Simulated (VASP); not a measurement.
**KCdN3O6: equation of state with PBE**

The system is KCdN3O6.

```
Cd K O N
1.0
     3.79435    2.19067    3.04283
    -3.79435    2.19067    3.04283
     0.00000   -4.38134    3.04283
Cd K O N
1 1 6 3
Direct
  0.10960 0.10960 0.10960
  0.63960 0.63960 0.63960
  0.16580 0.68460 0.32320
  0.68460 0.32320 0.16580
  0.32320 0.16580 0.68460
  0.16420 0.68140 0.92750
  0.68140 0.92750 0.16420
  0.92750 0.16420 0.68140
  0.17460 0.56310 0.12450
  0.56310 0.12450 0.17460
  0.12450 0.17460 0.56310
```

```
Program             : VASP 6.6.1
Task                : equation of state
Functional          : PBE
Potentials or basis : VASP PAW PBE potentials, release 64 (Cd, K_sv, O, N)
Cutoff              : 520 eV
k mesh              : 5 × 5 × 5
Occupations         : fermi-dirac, width 0.05 eV
Spin                : no spin polarisation
```

- Equilibrium volume: 14.70 Å³/atom (rough: see the caveat)
- Bulk modulus at fixed shape and positions: 94 GPa (rough)

Energy against volume, from the lowest point:
```csv
volume (Å³/atom),energy (meV/atom)
12.968,74.77
13.244,50.83
13.520,32.10
13.796,18.11
14.072,8.38
14.348,2.46
14.624,0.00
```

All runs of the series together: 19 min on 1 thread of Intel(R) Xeon(R) Platinum 8488C (Sapphire Rapids), on a shared host.

Caveat: the minimum lies near or beyond the end of the volumes run; the standard files for N, O and F lose accuracy on very short bonds; the cell was scaled at fixed shape and fractional positions, which overstates the stiffness of a crystal with free parameters, most of all of layers and chains.
